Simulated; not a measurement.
A 5-atom cell of Bi2Te2Se from a materials database: a single-point calculation (LDA). Cell and atoms come from a relaxation with r2SCAN+rVV10.

```yaml
crystal:
  lattice:
    - [2.1516578349, 1.2422602302, 10.2731882338]
    - [-2.1516578349, 1.2422602302, 10.2731882338]
    - [0.0, -2.4845204604, 10.2731882338]
  atoms:
    - { symbol: Bi, position: [0.6067551317, 0.6067551317, 0.6067551317] }
    - { symbol: Bi, position: [0.3932448683, 0.3932448683, 0.3932448683] }
    - { symbol: Te, position: [0.2164418713, 0.2164418713, 0.2164418713] }
    - { symbol: Te, position: [0.7835581287, 0.7835581287, 0.7835581287] }
    - { symbol: Se, position: [0.0, 0.0, 0.0] }
kpoints:
  mp_grid: { grid: [8, 8, 8] }
  band_path:
    path:
      - [0.0, 0.0, 0.0]
      - [0.5, 0.5, 0.5]
      - [0.8235851562, 0.1764148438, 0.5]
      - [0.5, -0.1764148438, 0.1764148438]
      - [0.5, 0.0, 0.0]
      - [0.3382074219, -0.3382074219, 0.0]
      - [0.6617925781, 0.0, 0.3382074219]
      - [0.5, 0.0, 0.5]
    npoints: 1
hamiltonian:
  xc: lda
scf:
  occupations: { method: fixed }
  n_extra_bands: 5
output:
  forces: true
  stress: true
  eigenvalues: true
```

The output follows, shortened, with numbered blanks.
```
Functional definition: SPW92
Crystal: 5 atoms, lattice volume = 164.756 Å³
[1]
Bands: 44, of which v1, the nominal top of the filled ones, is band 39 counted from 1 (38 counted from 0)
[2]
SCF 1 converged in 7 iterations: F = -43210.714935 eV  dr2 = 8.31e-8
NSCF: frozen V_eff on 8 k-points
SCF converged after 7 iterations
Free energy (F): -43210.714935 eV
[3]
--- Per-component energies (eV) ---
  E_band       = -1159.244424
  E_kinetic    = 1086.043444
  E_local      = -8622.489240
  E_nonlocal   = -68.482727
  E_hartree    = 4086.575666
  E_xc         = -653.012794
  E_vxc        = -598.142635
  E_paw        = -31551.822506
  E_vpaw       = -1129.324971
  E_ewald      = -7491.089677
  E_core_change = 3.564915
--- Forces (eV/Å), atoms counted from 1 ---
[4]
--- Stress (GPa, compression-positive) ---
       -1.951927       0.000000       0.000000
        0.000000      -1.951927       0.000000
        0.000000       0.000000      -2.208754
  P = ⅓ Tr σ = -2.0375 GPa (-20.375 kbar)
--- Band table (eV; the first three rows and the last of 65) ---
[5]
```

The rows of the band table are 0: (0, 0, 0) = Γ, 1: (0, 0, 1/8), 2: (0, 0, 1/4), 64: (-1/2, -1/2, -1/2) = T.

Task: Fill in the blanks. They hold the forces, the Fermi energy and the band table, the symmetry found, cutoff and plane waves at Γ.

Result:
```
[1]
Basis set: ecut = 420 eV, 3209 PW (Γ), FFT grids on a1−a3, a2−a3, a3
[2]
Symmetry: 12 space group operations
Space group: R-3m (ITA 166)
[3]
Fermi energy:    8.367590 eV
[4]
  atom   1  Bi      0.00000      0.00000      0.03980
  atom   2  Bi      0.00000      0.00000    -0.03980
  atom   3  Te      0.00000      0.00000      0.05626
  atom   4  Te      0.00000      0.00000    -0.05626
  atom   5  Se      0.00000      0.00000      0.00000
[5]
  k-point 0: bands = […, 6.5017, 7.1242, 7.1242, 7.5995, 7.5995, 8.3676, 8.5506, 9.4830, 9.4830, 10.3853, …]
  k-point 1: bands = […, 6.3385, 7.0882, 7.1665, 7.3913, 7.5277, 7.7010, 9.4851, 9.9443, 10.0782, 10.3893, …]
  k-point 2: bands = […, 5.6185, 6.5146, 6.6264, 7.3836, 7.4485, 7.8339, 9.3483, 10.2549, 10.3822, 10.9358, …]
  k-point 64: bands = […, 7.0539, 7.2569, 7.2569, 7.4181, 7.4181, 7.7290, 9.1190, 9.7365, 9.7365, 10.2500, …]
```
The trailing digits, and the zero of the energies, depend on the potentials and thresholds.

With LDA the gap is 0.18 eV and direct, at Γ. With the atoms held, the mean pressure is -2.04 GPa (compression positive). The largest force is 0.06 eV/Å.

Run as `dft run input.yaml --threads 4 --pin off --max-ram 5529MiB --backend cpu --events-out ev --progress --plain --runs-dir out`. Wall time 6.8 s on 4 threads of Arm Neoverse V2 (shared host); peak host memory 0.69 GiB.

The values are computed, spin-unpolarised, and not measurements.

Spin-orbit coupling is left out; in compounds of Pb, Bi, Tl or Hg it can lower a gap by up to about 1 eV, split its edges or invert the bands.
